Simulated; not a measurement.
What strain does to SrBrF (P4/nmm)

A 6-atom cell of SrBrF (P4/nmm) from a materials database, relaxed with r2SCAN in a PAW code. It is tetragonal, P4/nmm (No. 129); a = 4.218 Å, c = 7.407 Å in the conventional setting, 21.96 Å³ an atom. Around Sr lie 4 F at 2.51 Å and 5 Br at 3.23–3.45 Å; around Br lie 5 Sr at 3.23–3.45 Å and 4 F at 3.34 Å; around F lie 4 Sr at 2.51 Å and 4 Br at 3.34 Å.

The axes x, y and z are those of this cell:
```xyz
6
Lattice="4.2177 0.0000 0.0000 0.0000 4.2177 0.0000 0.0000 0.0000 7.4067" Properties=species:S:1:pos:R:3 pbc="T T T"
Sr    0.0000    2.1089    6.0467
Sr    2.1089    0.0000    1.3599
Br    2.1089    0.0000    4.8145
Br    0.0000    2.1089    2.5922
F     2.1089    2.1089    0.0000
F     0.0000    0.0000    0.0000
```

Unstrained: PBE gives a direct gap of 5.175 eV at Γ. The r2SCAN gap is direct at Γ: 5.854 eV. HSE06 gives a direct gap of 6.468 eV at Γ. Meshes: PBE 6×6×4, r2SCAN 6×6×4, HSE06 4×4×2. Strains are changes of length per length. After each strain the atoms were relaxed again with r2SCAN in this cell and within any symmetry left, so distortions that break it or need a larger cell weren't tested; points keep the names that they have in the unstrained zone. Spin-unpolarised throughout; all numbers are computed.

Changes of the least gap in eV (an overlap counts as a negative gap):
```json
{"strain": "isotropic -5.76 % on every length", "volume change (%)": "-16.3", "space group": "P4/nmm", "PBE": "-0.430", "r2SCAN": "-0.532", "HSE06": "-0.516", "energy rise, r2SCAN (meV/atom)": "118.1"}
{"strain": "biaxial +5.13 % in x and y, z held", "volume change (%)": "+10.5", "space group": "P4/nmm", "PBE": "-0.533", "r2SCAN": "-0.417", "HSE06": "-0.573", "energy rise, r2SCAN (meV/atom)": "34.4"}
{"strain": "uniaxial -1.64 % along z", "volume change (%)": "-1.6", "space group": "P4/nmm", "PBE": "+0.064", "r2SCAN": "-0.038", "HSE06": "+0.006", "energy rise, r2SCAN (meV/atom)": "0.9"}
```

Isotropic -5.76 % on every length. HSE06: the gap goes from 6.468 to 5.953 eV (-0.516 eV); with r2SCAN the top three valence levels at Γ, grouped 2+1 from the top over 66 meV, become 2+1 over 189 meV. Stress change with r2SCAN, compression positive: xx +13.16, yy +13.16, zz +11.56 GPa. For HSE06, dE_g/d ln V = 2.9 eV over this step.

Biaxial +5.13 % in x and y, z held. HSE06: the gap goes from 6.468 to 5.895 eV (-0.573 eV); with r2SCAN the top three valence levels at Γ, grouped 2+1 from the top over 66 meV, become 2+1 over 7 meV. Stress change with r2SCAN, compression positive: xx -4.29, yy -4.29, zz -2.56 GPa.

Uniaxial -1.64 % along z, other directions held. HSE06: the gap goes from 6.468 to 6.474 eV (+0.006 eV); with r2SCAN the top three valence levels at Γ, grouped 2+1 from the top over 66 meV, become 2+1 over 95 meV. Stress change with r2SCAN, compression positive: xx +0.60, yy +0.60, zz +0.80 GPa.

Spin-orbit coupling is left out.

The meshes of the hybrids are coarse, so their gaps aren't converged to the digits shown.

The splittings at Γ are without spin-orbit coupling, which is tenths of an eV in such compounds, regroups them and changes the shifts of the gap.

Wall-clock times with 6 atoms in the input: PBE single point (4 runs), 2.3 to 3 s each; r2SCAN single point (4 runs), 6.3 to 7.9 s each; HSE06 single point (4 runs), 32 to 42 s each. They ran on 4 threads of Arm Neoverse V1. Launch command: `dft run input.yaml --threads 4 --pin off --max-ram 4608MiB --backend cpu --events-out ev --progress --plain --runs-dir out`. Each time covers all that its run computed. The hosts were shared, so the times are rough. The program was a development build.
